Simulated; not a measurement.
TbBi: equation of state with PBE

The system is TbBi.

```
CELL_PARAMETERS angstrom
0.00000 3.14000 3.14000
3.14000 0.00000 3.14000
3.14000 3.14000 0.00000
ATOMIC_POSITIONS crystal
Bi 0.50000 0.50000 0.50000
Tb 0.00000 0.00000 0.00000
```

- Program: an electronic-structure code
- Task: equation of state
- Functional: PBE
- Potentials or basis: built-in PAW
- Cutoff: 420 eV
- Density cutoff: 1680 eV
- k mesh: 7 × 7 × 7
- Occupations: fermi-dirac, width 0.05 eV
- Spin: collinear spin, ferromagnetic start
- Starting moments: [0.0, 6.0] μB

* Equilibrium volume: 32.85 Å³/atom (rough: see the caveat)
* Bulk modulus: 46 GPa (rough)

Energy against volume, from the lowest point:
```
volume (Å³/atom)  energy (meV/atom)
          29.102              76.11
          29.721              51.18
          30.340              31.77
          30.959              17.42
          31.578               7.63
          32.198               1.97
          32.817               0.00
```

All runs of the series together: 40 s on 2 threads of Arm Neoverse V1, with other jobs on the host.

Caveat: the minimum lies near or beyond the end of the volumes run; without U or exact exchange the f levels are misplaced, which can close gaps and shift moments and volumes. The state reached can hang on the start; a lower one may exist.
